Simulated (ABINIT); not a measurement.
Write the native input for ABINIT 10.8.3 (patched build) that does the following.

- Task: single point
- Functional: PBE
- Potentials or basis: JTH PAW PBE v2.0
- Cutoff: 544 eV
- k mesh: 8 × 8 × 4
- Occupations: fermi-dirac, width 0.05 eV
- Spin: no spin polarisation
- Fine-grid cutoff: 1088.46 eV
- Exchange and correlation inside the PAW spheres: full angular mesh (pawxcdev 0, this build's default; the released program takes 1)

GaP:

```xyz
4
Lattice="3.8417 0.0000 0.0000 -1.9209 3.3270 0.0000 0.0000 0.0000 6.3329" Properties=species:S:1:pos:R:3 pbc="T T T"
Ga    0.0000    2.2180    0.0003
Ga    1.9209    1.1090    3.1668
P     0.0000    2.2180    2.3682
P     1.9209    1.1090    5.5346
```

Measurements of this composition are mostly on another form, of space group No. 216.

These files were run (other wordings do the same):

run.abi

```
pp_dirpath "./"
pseudos "Ga.GGA_PBE-JTH.xml, P.GGA_PBE-JTH.xml"

acell 3*1.0
rprim
     7.2597965397     0.0000000000     0.0000000000
    -3.6298982698     6.2871682298     0.0000000000
     0.0000000000     0.0000000000    11.9675084254
ntypat 2
znucl 31 15
natom 4
typat 1 1 2 2
xred
     0.3333333333     0.6666666667     0.0000544900
     0.6666666667     0.3333333333     0.5000544900
     0.3333333333     0.6666666667     0.3739455100
     0.6666666667     0.3333333333     0.8739455100

ecut 544.227725 eV
pawecutdg 40.0

kptopt 1
ngkpt 8 8 4
nshiftk 1
shiftk 0.0 0.0 0.0

ixc 11

nband 22
occopt 3
tsmear 0.05 eV

nstep 100
tolvrs 1.0e-9

iomode 3
prtwf 0
prtden 0
prteig 0
prtebands 0
enunit 2
```

Potentials or basis: JTH PAW PBE v2.0.

Command:

```bash
$ abinit run.abi > log 2>&1
```

Results of the run:

```json
{"Pressure": "2.5 GPa", "Largest force": "0.004 eV/Å", "Band gap on the k mesh": "1.37 eV, direct", "Valence electrons inside the program's atomic spheres": "Ga 11.08; P 1.57"}
```

Run time: 53 s on 1 thread of Arm Neoverse V1, on a shared host, peak memory 0.16 GiB.
